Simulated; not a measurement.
**LaP: relaxation of the atoms with PBE**

Crystal: LaP.

```
La P
1.0
    -0.01506    3.01250    3.01250
     3.01250   -0.01506    3.01250
     2.99744    2.99744    0.00000
La P
1 1
Direct
  0.00000 0.00000 0.00000
  0.50000 0.50000 0.50000
```

The cell isn't the ideal one: strained by -1 %.

```
Program             : unnamed code
Task                : relaxation of the atoms
Functional          : PBE
Potentials or basis : built-in PAW
Cutoff              : 420 eV (not typed: the program's choice for these potentials)
k mesh              : 8 × 8 × 8
Occupations         : fermi-dirac, width 0.05 eV
Spin                : no spin polarisation
```

```yaml
Pressure_after_relaxing: 1.0 GPa
Band_gap_on_the_k_mesh: none (metal or under the smearing width)
```

Stress tensor (GPa, compression positive):
```
1.05 0.33 0.00
0.33 1.05 0.00
0.00 0.00 1.04
```

Final structure:
```xyz
2
Lattice="-0.0151 3.0125 3.0125 3.0125 -0.0151 3.0125 2.9974 2.9974 0.0000" Properties=species:S:1:pos:R:3 pbc="T T T"
La    0.0000    0.0000    0.0000
P     2.9974    2.9974    3.0125
```

Levels at points of the mesh, in eV from the Fermi level:
| k point | band 4 | band 5 | band 6 | band 7 | band 8 | band 9 | band 10 | band 11 | band 12 |
| --- | --- | --- | --- | --- | --- | --- | --- | --- | --- |
| (0.00, 0.00, 0.00) | -15.29 | -9.19 | 0.04 | 0.06 | 0.08 | 1.73 | 1.77 | 1.82 | 2.59 |
| (0.00, 0.00, -0.50) | -15.35 | -7.70 | -3.07 | -1.74 | -1.69 | 2.45 | 2.72 | 2.73 | 3.00 |
| (0.00, -0.50, 0.00) | -15.34 | -7.71 | -3.07 | -1.70 | -1.65 | 2.44 | 2.72 | 2.73 | 3.00 |
| (0.00, -0.50, -0.50) | -15.49 | -8.82 | -0.91 | -0.14 | -0.14 | -0.11 | 2.86 | 2.90 | 2.97 |
| (-0.50, -0.50, 0.00) | -15.49 | -8.82 | -0.91 | -0.16 | -0.12 | -0.11 | 2.86 | 2.90 | 2.97 |

Run time: 2.3 s on 2 threads of Arm Neoverse V1, with other jobs on the host, peak memory 0.38 GiB.

Caveat: the relaxation stopped at its first step, so nothing moved; the thresholds are loose for stress. Spin-orbit coupling is left out, which matters for the levels of La.
